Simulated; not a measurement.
Relaxing ScPt

Computed with DFT PBE, scalar-relativistic, plane waves, PAW. (420 eV cutoff, 14×14×14 k-mesh, Gaussian smearing of 0.10 eV, no spin polarisation)

What was changed: relaxed at -1 GPa.

Spin–orbit coupling is left out, which can shift energies with elements as heavy as these.

Input:

```yaml
crystal:
  lattice:
    - [3.3141154723, 0.0, 0.0]
    - [0.0, 3.3141154723, 0.0]
    - [0.0, 0.0, 3.3141154723]
  atoms:
    - { symbol: Sc, position: [0.5, 0.5, 0.5] }
    - { symbol: Pt, position: [0.0, 0.0, 0.0] }
basis:
  ecutwfc: 420
kpoints:
  mp_grid: { grid: [14, 14, 14] }
hamiltonian:
  xc: pbe
scf:
  occupations: { method: gaussian, width: 0.1 }
output:
  forces: true
  stress: true
  eigenvalues: true
relax:
  adjacent_minimum: "off"
  f_tol: 0.008
  max_steps: 50
  cell: { stress_tol: 0.08, p_target: -1.0 }
```

F is the free energy. Steps run on the plane waves of an earlier cell, but the last one, and at times one on the way, on a freshly chosen basis, so a repeated geometry can differ a little in energy. The relaxation lowers the enthalpy F + PV at the target pressure, so F itself can rise.

Steps:

```json
{"step": "1", "F − F(1) (eV)": "0.0000", "largest force component (eV/Å)": "0.000", "V (Å³/atom)": "18.200", "P (GPa)": "-1.32"}
{"step": "2", "F − F(1) (eV)": "-0.0014", "largest force component (eV/Å)": "0.000", "V (Å³/atom)": "18.074", "P (GPa)": "-0.39"}
{"step": "3", "F − F(1) (eV)": "-0.0007", "largest force component (eV/Å)": "0.000", "V (Å³/atom)": "18.156", "P (GPa)": "-1.00"}
{"step": "4", "F − F(1) (eV)": "-0.0006", "largest force component (eV/Å)": "0.000", "V (Å³/atom)": "18.156", "P (GPa)": "-1.00"}
```

Relaxed structure:

```
CELL_PARAMETERS angstrom
3.31146 0.00000 0.00000
0.00000 3.31146 0.00000
0.00000 0.00000 3.31146
ATOMIC_POSITIONS crystal
Sc 0.50000 0.50000 0.50000
Pt 0.00000 0.00000 0.00000
```

The structure is cubic, space group Pm-3m (No. 221). The conventional cell has a = 3.311 Å, b = 3.311 Å, c = 3.311 Å, α = 90.00°, β = 90.00°, γ = 90.00°. Around Sc (site symmetry m-3m) lie 8 Pt at 2.87 Å. Around Pt (site symmetry m-3m) lie 8 Sc at 2.87 Å.

The run converged. The run took of the order of 12 core-seconds.